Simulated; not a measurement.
CaIn:

```xyz
2
Lattice="3.8434 0.0000 0.0000 0.0000 3.8434 0.0000 0.0000 0.0000 3.8434" Properties=species:S:1:pos:R:3 pbc="T T T"
In    1.9217    1.9217    1.9217
Ca    0.0000    0.0000    0.0000
```

The cell comes from a database or a generator and needn't be the stable form of this composition.

```yaml
Program: an electronic-structure code
Task: relaxation of cell and atoms
Functional: PBE
Potentials_or_basis: all-electron LAPW, scalar-relativistic
Basis_error_allowed: 0.001 eV/atom
k_mesh: 5 × 5 × 5
Occupations: fermi-dirac, width 0.05 eV
Spin: no spin polarisation
```

At the start: volume 28.39 Å³/atom.

Problem. How do energy, volume and symmetry change on relaxing?

Solution. Over 4 steps the energy falls by 4.3 meV/atom and the volume is 29.44 Å³/atom (+3.7 %); space group Pm-3m (No. 221, to 0.05 Å).

Step by step:
```
step  energy change (eV)  largest force (eV/Å)  volume (Å³)
   1              0.0000                0.0000        56.77
   2             -0.0084                0.0000        58.59
   3             -0.0085                0.0000        58.88
   4             -0.0085                0.0000        58.88
```

Final structure:
```
In Ca
1.0
     3.89029    0.00000    0.00000
     0.00000    3.89029    0.00000
     0.00000    0.00000    3.89029
In Ca
1 1
Direct
  0.50000 0.50000 0.50000
  0.00000 0.00000 0.00000
```

Caveat: the k mesh is thin for a metal, which can move the energy by tens of meV per atom.

The PBE cell relaxation behind this (2 atoms in its input) needed 7 s on one thread of Arm Neoverse V1, with a peak memory of 0.24 GiB. Command: `dft run input.yaml --threads 1 --pin off --max-ram 3072MiB --backend cpu --events-out ev --progress --plain --runs-dir out`. The host was shared with other jobs. The program was a development build.
